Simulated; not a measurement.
Si, one cell by several methods

```
CELL_PARAMETERS angstrom
-2.25100 2.36850 1.27500
2.25100 -2.36850 1.27500
2.25100 2.36850 -1.27500
ATOMIC_POSITIONS crystal
Si 0.80700 0.55700 0.25000
Si 0.19300 0.44300 0.75000
```

Atoms are numbered in the order listed.

The geometry is COD entry 9011656, unchecked; take it as a test cell.

Levels of theory: DFT, r2SCAN, PAW with the program's default frozen-core files, scalar-relativistic; DFT, r2SCAN, all-electron LAPW, scalar-relativistic.

For PAW: a Γ-centred 16×16×16 k mesh, Fermi–Dirac smearing of 0.05 eV, cutoff 500 eV, no spin polarisation; the PAW files were made with PBE, and the program remakes their frozen cores for this functional. LAPW targets a basis error of 0.5 meV/atom. The runs share mesh, smearing and spin set-up. Plane-wave (PAW) pressures include the program's estimate of the Pulay term.

Stress and pressure are positive in compression.

Levels count from the Fermi level.

```tsv
quantity	PAW	LAPW
pressure (GPa)	14.75	14.72
stress xx (GPa)	13.82	13.80
stress yy (GPa)	16.53	16.48
stress zz (GPa)	13.91	13.87
force on Si1, z (eV/Å)	-0.029	-0.031
highest filled level at G0 (eV)	-5.033	-5.035
lowest empty level at G0 (eV)	5.926	5.929
highest filled level at F0 (eV)	-7.400	-7.402
lowest empty level at F0 (eV)	6.159	6.158
highest filled level at Γ (eV)	-1.594	-1.592
lowest empty level at Γ (eV)	1.310	1.311
```

PAW's pressure differs from the LAPW value by +0.03 GPa.

Run times: of two timed runs behind this (inputs of 2 atoms), the shorter took 7.6 s of wall time and the longer 18 s, on one thread of AMD EPYC 9R45 (Zen 5). Launch command: `dft run input.yaml --threads 1 --pin off --max-ram 2048MiB --backend cpu --events-out ev --progress --plain --runs-dir out`. The hosts were shared with other jobs. The program was a development build.
